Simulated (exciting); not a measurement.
# ZrS: single point with PBE

Crystal: ZrS.

```xyz
2
Lattice="0.0000 2.6250 2.6250 2.6250 0.0000 2.6250 2.6250 2.6250 0.0000" Properties=species:S:1:pos:R:3 pbc="T T T"
Zr    0.0000    0.0000    0.0000
S     2.6250    2.6250    2.6250
```

```json
{"Program": "exciting sodium", "Task": "single point", "Functional": "PBE", "Potentials or basis": "all-electron LAPW+lo, shipped species files, valence relativity iora*", "rgkmax": "7.5", "k mesh": "9 × 9 × 9", "Occupations": "fermi-dirac, width 0.05 eV", "Spin": "no spin polarisation"}
```

```yaml
Band_gap_on_the_k_mesh: none (metal or under the smearing width)
All_electrons_inside_the_program's_atomic_spheres: Zr 37.26; S 13.65 (radii Zr 2.3, S 1.9 bohr)
```

Levels at points of the mesh, in eV from the Fermi level:
```csv
k point,band 6,band 7,band 8,band 9,band 10,band 11,band 12,band 13
"(0.00, 0.00, 0.00)",-3.50,-3.50,-3.50,-1.30,-1.30,-1.30,-0.62,-0.62
```

Run time: 60 s on 1 thread of Arm Neoverse V2, on a shared host, peak memory 0.13 GiB.

Caveat: the log's total energy holds no entropy term; the free energy is that total less TS from the occupations.
